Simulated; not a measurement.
# LiAlSi2H2O7: Al-27 NMR of the central transition

Cell: a computed structure from the Materials Project (it need not be an observed phase), taken as it stands.

```
Li Al Si H O
1.0
     5.06343    0.00000    0.00000
     0.38966    7.63430    0.00000
     0.33743    3.09995    7.92005
Li Al Si H O
2 2 4 4 14
Direct
  0.68408 0.81464 0.29471
  0.16405 0.11735 0.71339
  0.16174 0.06214 0.39567
  0.66707 0.09317 0.90536
  0.17664 0.92255 0.10342
  0.09753 0.50321 0.14904
  0.64184 0.51116 0.91273
  0.66300 0.92572 0.62750
  0.65296 0.51636 0.23528
  0.53092 0.38804 0.70934
  0.11915 0.47899 0.61128
  0.21805 0.38704 0.47657
  0.30990 0.95321 0.26256
  0.86321 0.99488 0.08272
  0.23418 0.70305 0.13481
  0.40982 0.45019 0.05056
  0.14446 0.30958 0.31975
  0.85554 0.94229 0.46421
  0.80810 0.58317 0.24139
  0.80087 0.03411 0.73704
  0.33241 0.04581 0.92841
  0.65688 0.35268 0.80618
  0.93481 0.48313 0.98895
  0.61901 0.70499 0.74827
  0.36648 0.01343 0.57161
  0.25070 0.39137 0.59245
```

Atom numbers follow the list; atoms alike are taken as one site, whose name carries the number of the first.

Level of theory: DFT, r2SCAN, plane waves and PAW, scalar-relativistic, 500 eV cutoff, Γ-centred 5×4×3 k-points, Fermi–Dirac smearing 0.02 eV.

Al-27 has I = 5/2 and Q = 146.6 mb (Pyykkö 2018); at 9.4 T its Larmor frequency is ν₀ = 104.4 MHz. Only the quadrupole interaction is simulated: positions count from each site's isotropic chemical shift, and J coupling is left out, as are shift anisotropy and dipolar coupling, which fast spinning averages.

Simulated pattern of one Al site (fast magic-angle spinning, Gaussian broadening 0.1 kHz):

offset (kHz), height and a bar:
```
   -3.603          0 
   -3.489          1 
   -3.376          7 ##
   -3.262          8 ##
   -3.148          8 ##
   -3.034          8 ##
   -2.920          8 ##
   -2.806          8 ###
   -2.692          9 ###
   -2.578          9 ###
   -2.464         16 #####
   -2.350         38 ###########
   -2.236         46 ##############
   -2.122         56 #################
   -2.008         86 ##########################
   -1.894         82 #########################
   -1.780         65 ###################
   -1.666         59 ##################
   -1.552         56 #################
   -1.438         56 #################
   -1.325         56 #################
   -1.211         58 #################
   -1.097         61 ##################
   -0.983         68 ####################
   -0.869         84 #########################
   -0.755        100 ##############################
   -0.641         76 #######################
   -0.527         64 ###################
   -0.413         56 #################
   -0.299         38 ###########
   -0.185          3 #
   -0.071          0
```

(1) Which |C_Q| and η does the pattern imply?

## Answers

(1) The pattern spans 3.18 kHz before broadening and its centre of gravity is at -1.39 kHz, which fixes P_Q; the places of the horns and steps fix η. That gives P_Q = 4.92 MHz, |C_Q| = 4.87 MHz and η = 0.26, the values that the calculation gives site Al3 (4 O at 1.76–1.81 Å). The other sites have |C_Q| = 8.00 MHz. The sign of C_Q can't be read from the pattern.

At this cell the principal stresses reach 5 GPa in size with r2SCAN, which can matter for small gradients. The largest force is 0.6 eV/Å, so the atoms aren't at the calculated equilibrium and relaxing them would move these values. With these PAW files V_zz is typically within 2 to 3 % of all-electron values, but misses above 10 % occur on Al.

Timing: the run behind this (26 atoms in its input) needed 3.9 min on one thread of Arm Neoverse V2. Launch command: `dft run input.yaml --threads 1 --pin off --max-ram 2560MiB --backend cpu --events-out ev --progress --plain --runs-dir out`. The host was shared, and the program was a development build.
